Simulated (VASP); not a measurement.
## SnP: single point with PBE

Crystal: SnP.

```
CELL_PARAMETERS angstrom
0.00000 2.77934 2.77934
2.77934 0.00000 2.77934
2.77934 2.77934 0.00000
ATOMIC_POSITIONS crystal
Sn 0.50000 0.50000 0.50000
P 0.00000 0.00000 0.00000
```

The cell comes from a database or a generator and needn't be the stable form of this composition.

| Quantity | Value |
| --- | --- |
| Program | VASP 6.6.1 |
| Task | single point |
| Functional | PBE |
| Potentials or basis | VASP PAW PBE potentials, release 64 (Sn, P) |
| Cutoff | 500 eV |
| k mesh | 8 × 8 × 8 |
| Occupations | gaussian, width 0.05 eV |
| Spin | no spin polarisation |

```json
{
  "Pressure": "1.2 GPa",
  "Band gap on the k mesh": "none (metal or under the smearing width)"
}
```

Levels at points of the mesh, in eV from the Fermi level:
```
           k point  band 1  band 2  band 3  band 4  band 5  band 6  band 7  band 8  band 9
(0.00, 0.00, 0.00)  -13.19   -1.78   -1.32   -1.32   -1.32    5.73    5.73    5.73    6.00
(0.50, 0.00, 0.00)  -10.75   -8.64   -0.90   -0.90    1.09    1.37    1.37    2.75    9.86
(0.50, 0.50, 0.00)  -10.18   -6.11   -5.24   -3.50   -3.50    2.52    7.78    7.78    8.82
```

Wall time 12 s on 1 thread of Intel(R) Xeon(R) Platinum 8559C (Emerald Rapids) (shared host), peak memory 0.17 GiB.
